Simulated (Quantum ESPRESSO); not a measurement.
Wanted: the native input for a Quantum ESPRESSO 7.5 run.

| Item | Value |
| --- | --- |
| Task | single point |
| Functional | PBE |
| Potentials or basis | GBRV 1.5 PBEsol |
| Cutoff | 612 eV |
| Density cutoff | 4898 eV |
| k mesh | 7 × 7 × 7 |
| Occupations | cold, width 0.05 eV |
| Spin | no spin polarisation |
| Mixing beta | 0.5 |
| Most SCF iterations | 120 |
| SCF threshold | 4e-10 Ry |

Crystal: SrTl.

```
Sr Tl
1.0
     4.03200    0.00000    0.00000
     0.00000    4.03200    0.00000
     0.00000    0.00000    4.03200
Sr Tl
1 1
Direct
  0.95419 0.03040 0.95187
  0.54581 0.46960 0.54813
```

The input as run:

pw.in

```
&CONTROL
  calculation = 'scf'
  prefix = 'pwscf'
  outdir = './tmp'
  pseudo_dir = './pseudo'
  tprnfor = .true.
  tstress = .true.
  disk_io = 'low'
/
&SYSTEM
  ibrav = 0
  nat = 2
  ntyp = 2
  ecutwfc = 45
  ecutrho = 360
  nbnd = 18
  input_dft = 'pbe'
  occupations = 'smearing'
  smearing = 'mv'
  degauss = 0.00367493
/
&ELECTRONS
  conv_thr = 4d-10
  electron_maxstep = 120
  mixing_beta = 0.5
/
ATOMIC_SPECIES
Sr    87.6200 sr_pbesol_v1.uspp.F.UPF
Tl   204.3800 tl_pbesol_v1.2.uspp.F.UPF
CELL_PARAMETERS angstrom
   4.0320000000    0.0000000000    0.0000000000
   0.0000000000    4.0320000000    0.0000000000
   0.0000000000    0.0000000000    4.0320000000
ATOMIC_POSITIONS crystal
Sr     0.9541879600    0.0304042800    0.9518668400
Tl     0.5458120400    0.4695957200    0.5481331600
K_POINTS automatic
7 7 7 0 0 0
```

pp_density.in

```
&INPUTPP
  prefix = 'pwscf'
  outdir = './tmp'
  filplot = 'density.dat'
  plot_num = 0
/
&PLOT
  nfile = 1
  filepp(1) = 'density.dat'
  iflag = 3
  output_format = 6
  fileout = 'density.cube'
/
```

pp_potential.in

```
&INPUTPP
  prefix = 'pwscf'
  outdir = './tmp'
  filplot = 'potential.dat'
  plot_num = 11
/
&PLOT
  nfile = 1
  filepp(1) = 'potential.dat'
  iflag = 3
  output_format = 6
  fileout = 'potential.cube'
/
```

Potentials or basis: GBRV 1.5 PBEsol.

Command:

```console
$ OMP_NUM_THREADS=1 pw.x -in pw.in > pw.out
$ OMP_NUM_THREADS=1 pp.x -in pp_density.in > pp_density.out
$ OMP_NUM_THREADS=1 pp.x -in pp_potential.in > pp_potential.out
```

It gave:

```yaml
Pressure: 4.2 GPa
Largest_force: 1.813 eV/Å
Band_gap_on_the_k_mesh: none (metal or under the smearing width)
```

Caveat: the potentials were made for another functional, which shifts forces and pressure.

It took 81 s on 1 thread of Intel(R) Xeon(R) Platinum 8488C (Sapphire Rapids), on a shared host, peak memory 0.31 GiB.
